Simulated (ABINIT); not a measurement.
Crystal: WO3.

```
W O
1.0
     3.80620    0.00000    0.00000
     0.00000    3.80620    0.00000
     0.00000    0.00000    3.80620
W O
1 3
Direct
  0.00000 0.00000 0.00000
  0.50000 0.00000 0.00000
  0.00000 0.50000 0.00000
  0.00000 0.00000 0.50000
```

The cell comes from a database or a generator and needn't be the stable form of this composition.

Base run:

```yaml
Program: ABINIT 10.8.3 (patched build)
Functional: PBEsol
Potentials_or_basis: JTH PAW PBE v2.0
Cutoff: 762 eV
k_mesh: 7 × 7 × 7
Occupations: fermi-dirac, width 0.05 eV
Spin: no spin polarisation
```

Its results: band gap on the k mesh 0.60 eV, indirect (least direct gap 1.56 eV); pressure -0.2 GPa.

Q: The run is repeated on the same cell with these changes: functional from PBEsol to PBE. What comes out?

A: Band gap on the k mesh 0.68 eV, indirect (least direct gap 1.64 eV); pressure 4.7 GPa.

PBE binds less tightly than PBEsol, so the same cell stands under more pressure.

Caveats: spin-orbit coupling is left out, which moves the levels of the heavy elements; an odd mesh through Γ misses points on the zone boundary, where band edges often lie; the atomic spheres overlap; the PAW data sets were made with another functional, which shifts forces and pressure a little (some runs).

Wall-clock times with 4 atoms in the input: PBE single point, 42 s; PBEsol single point, 50 s. They ran on one thread of Arm Neoverse V2. Launch command: `abinit run.abi > log 2>&1`. The times give a sense of scale, and aren't a controlled comparison. The hosts were shared, so the times are rough.
